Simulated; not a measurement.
# PIr2: response to a stretch of c alone

An exercise on one series of results from a longer session: the logs are not shown, and one member is left open.

Program: an electronic-structure code. Level of theory: DFT r2SCAN, scalar-relativistic, plane waves, PAW. These are calculated values, not measurements.

### The starting structure

The structure is cubic, space group Fm-3m (No. 225). The conventional cell has a = 5.548 Å, b = 5.548 Å, c = 5.548 Å, α = 90.00°, β = 90.00°, γ = 90.00°. P (site symmetry m-3m) is surrounded by 8 Ir at 2.40 Å. Ir (site symmetry -43m) is surrounded by 4 P at 2.40 Å.

Coordinates:

```cif
data_structure
_symmetry_space_group_name_H-M 'Fm-3m'
_symmetry_Int_Tables_number 225
_cell_length_a 5.5477
_cell_length_b 5.5477
_cell_length_c 5.5477
_cell_angle_alpha 90.000
_cell_angle_beta 90.000
_cell_angle_gamma 90.000
_cell_volume 170.74
loop_
_atom_site_label
_atom_site_type_symbol
_atom_site_symmetry_multiplicity
_atom_site_Wyckoff_symbol
_atom_site_fract_x
_atom_site_fract_y
_atom_site_fract_z
_atom_site_occupancy
P1 P 4 a 0.00000 0.00000 0.00000 1
Ir1 Ir 8 c 0.75000 0.75000 0.25000 1
```

The unstrained cell was computed beforehand with the same settings: E(σ→0) = -49316.0597 eV for 6 atoms, gap none (metal).

The first run:

input.yaml

```yaml
crystal:
  lattice:
    - [2.7738467636, 2.7738467636, 0.0]
    - [-2.7738467636, 2.7738467636, 0.0]
    - [0.0, 0.0, 5.4644781243]
  atoms:
    - { symbol: P, position: [0.0, 0.0, 0.0] }
    - { symbol: P, position: [0.5, 0.5, 0.5] }
    - { symbol: Ir, position: [0.0, 0.5, 0.75] }
    - { symbol: Ir, position: [0.5, 0.0, 0.75] }
    - { symbol: Ir, position: [0.5, 0.0, 0.25] }
    - { symbol: Ir, position: [0.0, 0.5, 0.25] }
basis:
  ecutwfc: 500
kpoints:
  mp_grid: { grid: [10, 10, 6] }
hamiltonian:
  xc: r2scan
scf:
  occupations: { method: gaussian, width: 0.1 }
output:
  forces: true
  stress: true
  eigenvalues: true
```

Run with:

```console
> dft run input.yaml --threads 1 --pin off --max-ram 2560MiB --backend cpu --events-out ev --progress --plain --runs-dir out
```

Steps of the session up to this table: The cell strained by -1.5 %; Strain +1.5 %; Strain -3.0 %; Strain +3.0 %; The cell strained by -4.5 %; At +4.5 %.

One of the session's tables, all rows but one given; the rest of the session is left out.

Lengths are those of the vectors of the cell that was run; stresses in GPa:

```
strain (%)  ΔE (meV/atom)  c (Å)
      -4.5           63.2  5.298
      -3.0              ?      ?
      -1.5            5.9  5.464
      +0.0            0.0  5.548
      +1.5            6.5  5.631
      +3.0           23.6  5.714
      +4.5           50.0  5.797
```

Q: Estimate the row for strain (%) = -3.0 from the others.

Worked estimate for «ΔE (meV/atom)». A straight line through the neighbours (-4.5, 63.2) and (-1.5, 5.9) gives 63.2 + (5.9 − 63.2) × (-3.0 + 4.5) / (-1.5 + 4.5) = 34.5; a parabola fitted to 3 rows on both sides gives 27.0.

**Answer.** ΔE (meV/atom): 26.2; c (Å): 5.381. In «ΔE (meV/atom)» the line misses by +8.3 and the parabola by +0.8.

ΔE is over the unstrained cell. Stress in GPa, positive in compression, on the Cartesian axes of the input. 

Wall times: r2SCAN single point (7 runs, 6 atoms), 17 to 55 s each; r2SCAN cell relaxation (3 atoms), 42 s. They ran on one thread of various Arm Neoverse and Intel Xeon processors. Each time covers all that its run computed. The hosts were shared, so the times are rough. The program was a development build.
